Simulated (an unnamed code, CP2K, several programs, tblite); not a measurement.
Energy against volume for BaZn2P2 (started from an entry of an open crystallographic database), at fixed shape and fractional coordinates, computed by several methods (PBE and r2SCAN, where shown, with plane waves in the unnamed code); the cell shown is that of r2SCAN. With free coordinates or axes held, a curve is too stiff, and on another method's shape its minimum isn't the method's own volume. It is tetragonal, I4/mmm (No. 139); a = 4.001 Å, c = 13.286 Å in the conventional setting, 21.27 Å³ an atom. Around Ba lie 8 P at 3.40 Å; around Zn lie 4 P at 2.47 Å; around P lie 4 Zn at 2.47 Å and 4 Ba at 3.40 Å. Calculated for a static, non-magnetic cell. Energies count from each curve's lowest point; fits are third-order Birch-Murnaghan.

```
Ba Zn P
1.0
    -2.00063    2.00063    6.64279
     2.00063   -2.00063    6.64279
     2.00063    2.00063   -6.64279
Ba Zn P
1 2 2
Direct
  0.00000 0.00000 0.00000
  0.75000 0.25000 0.50000
  0.25000 0.75000 0.50000
  0.35858 0.35858 0.00000
  0.64142 0.64142 0.00000
```

PBE, on the shape of its own relaxed cell:
```tsv
V (Å³/atom)	E (meV/atom)
20.230	16.96
20.876	3.99
21.522	0.00
22.167	3.67
22.813	13.85
```
V₀ = 21.52 Å³ an atom and B₀ = 63 GPa.

light PBE (260 eV, its own mesh), on the shape of the cell shown:
```
V (Å³/atom)  E (meV/atom)
     19.569         67.41
     20.419         23.75
     21.270         11.13
     22.121          0.00
     22.972          5.51
     23.823         28.83
```
The points scatter about a smooth fit, as a low cutoff and a light mesh can make them, so no fit is quoted.

**Question.** r2SCAN, on the shape of its own relaxed cell, gives
```csv
V (Å³/atom),E (meV/atom)
19.994,18.47
20.632,4.38
21.270,0.00
21.908,3.91
22.546,14.89
```
What equilibrium volume and bulk modulus follow?

**Answer.** V₀ = 21.27 Å³ an atom and B₀ = 69 GPa.

GFN2-xTB (tblite), on the shape of the cell shown, as a cluster of 90 atoms at the zone centre:

| V (Å³/atom) | E (meV/atom) |
| --- | --- |
| 18.718 | 5.08 |
| 19.994 | 0.00 |
| 21.270 | 8.08 |
| 22.546 | 27.67 |
| 23.823 | 56.44 |

The fit gives a pressure derivative B′ of 1.4, outside the usual 2 to 7: a trait of the method or a rough curve, so no modulus is quoted.

PBE/DZVP (CP2K), on the shape of the cell shown:
```csv
V (Å³/atom),E (meV/atom)
18.718,130.45
19.994,43.38
21.270,4.90
22.546,0.00
23.823,22.54
```
V₀ = 22.07 Å³ an atom and B₀ = 63 GPa.

Wall time of the runs, where recorded: PBE single point in the unnamed code (11 runs, 5 atoms), 0.93 to 7.8 s each on 2 threads; r2SCAN single point in the unnamed code (5 runs, 5 atoms), 15 to 16 s each on 2 threads. They ran on Arm Neoverse V1. Each time covers all that its run computed. The hosts were shared, so the times are rough. The unnamed code was a development build.
